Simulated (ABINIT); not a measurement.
Runs of ABINIT 10.8.3 (patched build) on ZrO2. It takes space group I4_1/amd (No. 141, tetragonal). The conventional cell has a = 4.015 Å, b = 4.015 Å, c = 10.692 Å, α = 90.00°, β = 90.00°, γ = 90.00°. Zr (site symmetry -4m2) has 6 O at 2.07 to 2.16 Å as nearest neighbours. O (site symmetry 2mm) is surrounded by 3 Zr at 2.07 to 2.16 Å. Measurements of this composition are mostly on another form, of space group No. 14.

```csv
level,gap on the mesh (eV),pressure (GPa),relaxed volume (Å³/atom)
PBE,3.91,0.0,(b)
PBE+D3(BJ),(a),0.0,14.34
PBE+D2,3.98,0.0,(c)
PBE+D3,3.90,0.0,14.38
```

Alike in all rows: task relaxation of cell and atoms; potentials or basis JTH PAW PBE v2.0; no spin polarisation; cell relaxed; k mesh 7 × 7 × 7; cutoff (eV) 626; smearing fermi-dirac 0.05 eV.

Task: Estimate the missing entries.

Result: (a) 3.93; (b) 14.55; (c) 14.37.

Caveats: an odd mesh through Γ misses points on the zone boundary, where band edges often lie.

A k mesh can miss the band edges, and the runs leave out spin-orbit coupling on Zr.

Wall times with 6 atoms in the input: PBE+D3 cell relaxation, 9.3 min; PBE+D3(BJ) cell relaxation, 9.7 min; PBE+D2 cell relaxation, 10 min; PBE cell relaxation, 11 min. They ran on 4 MPI ranks of Arm Neoverse V1. This isn't a like-for-like benchmark. The hosts were shared, so the times are rough.
